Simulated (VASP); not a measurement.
Runs of VASP 6.6.1 on BiBrO. The structure is tetragonal, space group P4/nmm (No. 129). The conventional cell has a = 3.908 Å, b = 3.908 Å, c = 8.235 Å, α = 90.00°, β = 90.00°, γ = 90.00°. Bi (site symmetry 4mm) has 4 O at 2.32 Å as nearest neighbours. Around Br (site symmetry 4mm) lie 4 Bi at 3.16 Å and 4 O at 3.41 Å. O (site symmetry -4m2) is surrounded by 4 Bi at 2.32 Å. 

```tsv
task	level	cell	k mesh	cutoff (eV)	grid for exact exchange (PRECFOCK)	exchange at q = 0	screening parameter	gap on the mesh (eV)	pressure (GPa)	largest force (eV/Å)
band structure	PBE	as given	4 × 4 × 2	520	Fast	-	-	2.33	3.9	(a)
band structure	PBE0	as given	4 × 4 × 2	520	Fast	truncated	-	3.93	0.5	0.28
relaxation of cell and atoms	PBEsol	relaxed	8 × 8 × 4	600	-	-	-	2.11	0.0	-
band structure	HSE06	as given	4 × 4 × 2	520	Fast	-	0.2 1/A	(b)	0.5	0.28
```

Alike in all rows: potentials or basis VASP PAW PBE potentials, release 64 (Bi_d, Br, O); no spin polarisation; smearing gaussian 0.03 eV.

Task: Fill in the values left out.

Result: (a) 0.27; (b) 3.27.

Caveats: spin-orbit coupling is left out, which as a rule narrows the gap of such compounds by several tenths of an eV; the PAW data sets were made with another functional, which shifts forces and pressure a little (some runs).

A k mesh can miss the band edges, and the runs leave out spin-orbit coupling on Bi, Br.

Wall time of the runs with 6 atoms in the input: PBE band structure, 25 s; PBEsol cell relaxation, 3 min; PBE0 band structure, 20 min; HSE06 band structure, 22 min. They ran on 4 MPI ranks of AMD EPYC 7R13 (Zen 3). Launch command: `mpirun -np 4 vasp_std > vasp.out`. The times give a sense of scale, and aren't a controlled comparison. The hosts were shared with other jobs, which can slow a run.
